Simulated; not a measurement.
Au2S at several levels of theory

One geometry, relaxed with PBE, and single points on it; plane waves with PAW potentials, scalar-relativistic unless the row names spin-orbit coupling. No spin polarisation. Meshes are on the primitive cell of 6 atoms. Gaps are the least over mesh and band path; pressure is positive in compression. Smearing is Gaussian, 0.02 eV.

```xyz
6
Lattice="5.3268 0.0000 0.0000 0.0000 5.3268 0.0000 0.0000 0.0000 5.3268" Properties=species:S:1:pos:R:3 pbc="T T T"
S     0.0000    0.0000    0.0000
S     2.6634    2.6634    2.6634
Au    1.3317    1.3317    1.3317
Au    1.3317    3.9951    3.9951
Au    3.9951    3.9951    1.3317
Au    3.9951    1.3317    3.9951
```

| level | cutoff (eV) | k mesh | gap (eV) | pressure (GPa) | rough cost with bands (core-min) |
| --- | --- | --- | --- | --- | --- |
| PBE | 420 | 6×6×6 | 1.98 | 0.0 | 1.4 |

Q: What do r2SCAN, PBE with spin-orbit coupling, LDA give on the same cell?

A:
| level | cutoff (eV) | k mesh | gap (eV) | pressure (GPa) | rough cost with bands (core-min) |
| --- | --- | --- | --- | --- | --- |
| r2SCAN | 500 | 6×6×6 | 2.35 | -2.0 | 1.9 |
| PBE with spin-orbit coupling | 420 | 6×6×6 | 1.67 | -0.5 | 4 |
| LDA | 420 | 6×6×6 | 1.88 | -6.0 | 1.3 |

Spin-orbit coupling is left out except in a row that names it, which matters for the bands of heavy elements.

Hardware used for the timed runs behind this: one thread of Arm Neoverse V2. The hosts were shared with other jobs. The program was a development build.
